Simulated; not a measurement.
Compressing CoO

These are results of DFT PBE, scalar-relativistic, plane waves, PAW, not measurements. (420 eV cutoff, 12×12×12 k-mesh, Gaussian smearing of 0.01 eV, collinear spin)

Starting point, cell and atoms relaxed:

```
CELL_PARAMETERS angstrom
1.60236 0.92512 5.09810
-1.60236 0.92512 5.09810
0.00000 -1.85025 5.09810
ATOMIC_POSITIONS crystal
Co 0.99931 0.99931 0.99931
Co 0.49931 0.49931 0.49931
O 0.37569 0.37569 0.37569
O 0.87569 0.87569 0.87569
```

Cell and atoms are relaxed at each pressure within the symmetry of the start, at zero temperature, so transitions that lower the symmetry aren't seen. The k-mesh given is that at zero pressure and may differ at others. a, b and c are the lengths of the cell vectors above. Gaps are Kohn–Sham gaps over the whole zone.

Pressures computed: -1, 1 GPa.

Task: At which pressure does the cell have a = 5.409, b = 5.409 and c = 5.409 Å?

Result: About 1 GPa, where V/V0 = 0.993 and the gap is 0.05 eV.

This zinc-blende form isn't the usual stable structure of the compound.

Run times: 4 of the runs behind this (inputs of 4 atoms) needed 63 s to 4.4 min of wall time each, on one thread of Arm Neoverse V1. The hosts were shared with other jobs. The program was a development build.
